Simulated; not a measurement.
BN (R3m) from a database of computed structures at its r2SCAN+rVV10 geometry, run in a PAW code at 3 levels of theory. No spin polarisation and no zero-point or thermal motion.

The LDA input:
```yaml
crystal:
  lattice:
    - [1.2501241101, 0.7217594915, 3.2533304057]
    - [-1.2501241101, 0.7217594915, 3.2533304057]
    - [0.0, -1.443518983, 3.2533304057]
  atoms:
    - { symbol: B, position: [0.999688083, 0.999688083, 0.999688083] }
    - { symbol: "N", position: [0.332744917, 0.332744917, 0.332744917] }
kpoints:
  mp_grid: { grid: [12, 12, 12] }
  band_path:
    path:
      - [0.0, 0.0, 0.0]
      - [-0.5, -0.5, -0.5]
      - [-0.5, -0.1994790219, -0.8005209781]
      - [-0.1994790219, 0.1994790219, -0.5]
      - [0.0, 0.0, -0.5]
      - [0.0, 0.3497395109, -0.3497395109]
      - [-0.3497395109, 0.0, -0.6502604891]
      - [-0.5, 0.0, -0.5]
      - [-0.010417, 0.294271, -0.322917]
      - [0.0, 0.5, 0.5]
      - [-0.1595832175, 0.1595832175, -0.5]
    npoints: 1
hamiltonian:
  xc: lda
scf:
  occupations: { method: fixed }
  n_extra_bands: 4
output:
  forces: true
  stress: true
  eigenvalues: true
```

Main results, then, where recorded, the levels near the gap in eV from the Fermi energy (columns number the bands from 0), one row a point of the path (Γ, T, H₂, H₀, L, S₀, S₂, F, (-0.010, 0.294, -0.323), F, H₀–L (0.20)):
```
Crystal: 2 atoms, lattice volume = 17.613 Å³
Symmetry: 6 space group operations
Space group: R3m (ITA 160)
```
```
Basis set: ecut = 420 eV, 347 PW (Γ), FFT grids on a1−a3, a2−a3, a3
Bands: 8, of which v1, the nominal top of the filled ones, is band 4 counted from 1 (3 counted from 0)
k-points: 189 of 1728 (time reversal used)
Free energy (F): -526.345257 eV
Fermi energy:    4.672577 eV
--- Forces (eV/Å), atoms counted from 1 ---
  atom   1  B       0.00000      0.00000      0.00933
  atom   2  N       0.00000      0.00000    -0.00923
--- Stress (GPa, compression-positive) ---
       -5.219573       0.000000       0.000000
        0.000000      -5.219573       0.000000
        0.000000       0.000000      -0.253131
  P = ⅓ Tr σ = -3.5641 GPa (-35.641 kbar)
```
```tsv
band_1	band_2	band_3	band_4	band_5	band_6
-3.997	-1.274	-1.274	5.106	11.632	11.632
-6.404	-1.299	-1.299	10.267	11.537	11.537
-7.957	-6.778	-0.486	4.742	12.206	14.018
-7.957	-6.778	-0.486	4.742	12.206	14.018
-8.910	-4.067	-0.537	5.216	10.008	12.917
-7.963	-6.958	-0.145	4.507	12.160	13.724
-7.963	-6.958	-0.145	4.507	12.160	13.724
-8.743	-4.146	-1.259	4.036	9.916	14.180
-8.019	-6.811	0.083	4.722	12.066	12.897
-8.743	-4.146	-1.259	4.036	9.916	14.180
-7.976	-6.988	0.033	4.599	11.734	14.075
```

With LDA the valence top lies at k = (-0.010, 0.294, -0.323) and the conduction bottom at F, 3.95 eV higher; the smallest vertical gap, at H₀–L (0.20 of the way from H₀), is 4.57 eV.

Problem. In the first input these blocks are replaced (the band path and keys that only write files left aside):
```yaml
kpoints:
  mp_grid: { grid: [8, 8, 8] }
hamiltonian:
  xc: hse06
```
What comes out?

Solution.
```
Basis set: ecut = 420 eV, 347 PW (Γ), FFT grids on a1−a3, a2−a3, a3
Bands: 8, of which v1, the nominal top of the filled ones, is band 4 counted from 1 (3 counted from 0)
k-points: 65 of 512 (time reversal used)
Exchange kernel: α = 0.2500, screened, ω = 0.2079 Å⁻¹, Wigner–Seitz truncation, v(0) = 1045.4086 eV·Å³, q-mesh 8×8×8
hybrid outer 1: dexx = +3.093e-3 eV, tail = 6.55e-6 eV
hybrid outer 2: dexx = +8.912e-8 eV, tail = 5.83e-9 eV, Δε = 2.12e-3 eV, ΔF = 7.84e-5 eV/Å
Free energy (F): -542.513360 eV
Fermi energy:    4.180213 eV
--- Forces (eV/Å), atoms counted from 1 ---
  atom   1  B       0.00000      0.00000      0.00469
  atom   2  N       0.00000      0.00000    -0.00469
--- Stress (GPa, compression-positive) ---
       -2.263990       0.000000       0.000000
        0.000000      -2.263990       0.000000
        0.000000       0.000000       3.086094
  P = ⅓ Tr σ = -0.4806 GPa (-4.806 kbar)
```
```tsv
band_1	band_2	band_3	band_4	band_5	band_6
-4.401	-1.551	-1.551	6.551	13.469	13.469
-6.906	-1.578	-1.578	12.276	13.365	13.365
-8.753	-7.635	-0.512	6.233	13.919	15.929
-8.753	-7.635	-0.512	6.233	13.919	15.929
-9.902	-4.567	-0.606	6.739	11.589	14.764
-8.720	-7.868	-0.174	6.003	13.888	15.578
-8.720	-7.868	-0.174	6.003	13.888	15.578
-9.735	-4.651	-1.366	5.459	11.461	16.188
-8.811	-7.679	0.055	6.250	13.798	14.626
-9.735	-4.651	-1.366	5.459	11.461	16.188
-8.722	-7.912	0.007	6.115	13.406	15.988
```
The HSE06 gap is indirect, 5.40 eV (k = (-0.010, 0.294, -0.323) to F), below the direct gap of 6.11 eV at H₀–L (0.20 of the way from H₀). With the atoms held, the mean pressure is -0.5 GPa (compression positive). (The program warns that its thresholds are loose for a hybrid's stress.)

Problem. In the first input these blocks are replaced (the band path and keys that only write files left aside):
```yaml
kpoints:
  mp_grid: { grid: [8, 8, 8] }
hamiltonian:
  xc: hf
```
What comes out?

Solution.
```
Basis set: ecut = 420 eV, 347 PW (Γ), FFT grids on a1−a3, a2−a3, a3
Bands: 8, of which v1, the nominal top of the filled ones, is band 4 counted from 1 (3 counted from 0)
k-points: 65 of 512 (time reversal used)
hybrid outer 1: dexx = +2.280e-1 eV, tail = 1.49e-3 eV
hybrid outer 2: dexx = +8.769e-5 eV, tail = 6.45e-6 eV, Δε = 3.31e-2 eV, ΔF = 1.99e-4 eV/Å
hybrid outer 3: dexx = +1.077e-6 eV, tail = 5.61e-8 eV, Δε = 9.31e-4 eV, ΔF = 1.30e-5 eV/Å
Free energy (F): -532.399190 eV
Fermi energy:    1.215786 eV
--- Forces (eV/Å), atoms counted from 1 ---
  atom   1  B       0.00000      0.00000      0.00043
  atom   2  N       0.00000      0.00000    -0.00041
--- Stress (GPa, compression-positive) ---
       -4.391622       0.000000       0.000000
        0.000000      -4.391622       0.000000
        0.000000       0.000000       5.965529
  P = ⅓ Tr σ = -0.9392 GPa (-9.392 kbar)
```
```tsv
band_1	band_2	band_3	band_4	band_5	band_6
-5.267	-2.160	-2.160	13.524	22.461	22.461
-8.356	-2.196	-2.196	20.767	22.317	22.317
-10.737	-9.531	-0.579	14.124	21.668	24.420
-10.737	-9.531	-0.579	14.124	21.668	24.420
-12.243	-5.757	-0.672	14.604	20.109	22.691
-10.633	-9.870	-0.218	13.888	21.714	23.798
-10.633	-9.870	-0.218	13.888	21.714	23.798
-12.056	-5.861	-1.617	12.896	19.923	24.609
-10.792	-9.596	0.052	14.285	21.527	22.379
-12.056	-5.861	-1.617	12.896	19.923	24.609
-10.611	-9.946	-0.011	14.098	20.988	24.307
```
Hartree-Fock gives an indirect gap of 12.84 eV, from k = (-0.010, 0.294, -0.323) to F; the least direct gap is 14.11 eV at S₀. With the atoms held, the mean pressure is -0.9 GPa (compression positive). (The program warns that its thresholds are loose for a hybrid's stress.)

The hybrids run on coarser meshes, which limits their stresses and small splittings of levels.

Totals of different functionals can't be compared.

Cost: 6 timed runs behind this (inputs of 2 atoms) took 1.8 to 44 s of wall time each (median 11 s), on 2 threads of Arm Neoverse V2. For example: LDA single point, 1.8 s; r2SCAN+rVV10 relaxation, 15 s; HSE06 single point, 43 s. Launch command: `dft run input.yaml --threads 2 --pin off --max-ram 2211MiB --backend cpu --events-out ev --progress --plain --runs-dir out`. Each time covers all that its run computed. The hosts were shared with other jobs. The program was a development build.
